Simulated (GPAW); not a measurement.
The system is Sb.

```xyz
2
Lattice="2.1542 1.2437 3.7580 -2.1542 1.2437 3.7580 0.0000 -2.4875 3.7580" Properties=species:S:1:pos:R:3 pbc="T T T"
Sb    0.0000    0.0000    8.6416
Sb    0.0000    0.0000    2.6324
```

- Program: GPAW 26.7.0
- Task: relaxation of cell and atoms
- Functional: PBEsol
- Dispersion: D3(BJ)+ATM
- Potentials or basis: PAW data sets generated in the run's folder for this functional
- Cutoff: 600 eV
- Basis: pw
- k mesh: 6 × 6 × 6
- Occupations: fermi-dirac, width 0.05 eV
- Spin: no spin polarisation

At the start: pressure -2.4 GPa; volume 30.21 Å³/atom.

Question: How do energy, volume and symmetry change on relaxing?

Answer: Over 10 steps the energy falls by 14.2 meV/atom and the volume is 28.51 Å³/atom (-5.6 %); space group R-3m (No. 166, to 0.05 Å).

The path:
```csv
step,energy change (eV),largest force (eV/Å),pressure (GPa),volume (Å³)
1,0.0000,0.0049,-2.39,60.41
2,-0.0076,0.0469,-1.88,59.83
3,-0.0204,0.2171,0.10,57.73
4,-0.0217,0.1953,0.12,57.61
5,-0.0274,0.0079,0.12,56.92
6,-0.0276,0.0173,0.01,57.00
7,-0.0278,0.0273,-0.10,57.08
8,-0.0281,0.0293,-0.17,57.12
9,-0.0283,0.0168,-0.12,57.07
10,-0.0284,0.0036,-0.03,57.01
```

Final structure:
```
Sb
1.0
     2.13059    1.23010    3.62563
    -2.13059    1.23010    3.62563
     0.00000   -2.46019    3.62563
Sb
2
Direct
  0.76369 0.76369 0.76369
  0.23631 0.23631 0.23631
```

Caveat: the real-space grid changes only in steps as the cell moves; pairwise dispersion overbinds metals, which lowers pressure and volume.

The GPAW run behind this (2 atoms in its input) needed 7.5 min on one thread of Intel Xeon at 2.5 GHz (Skylake/Cascade Lake). The host was shared with other jobs, which can slow a run.
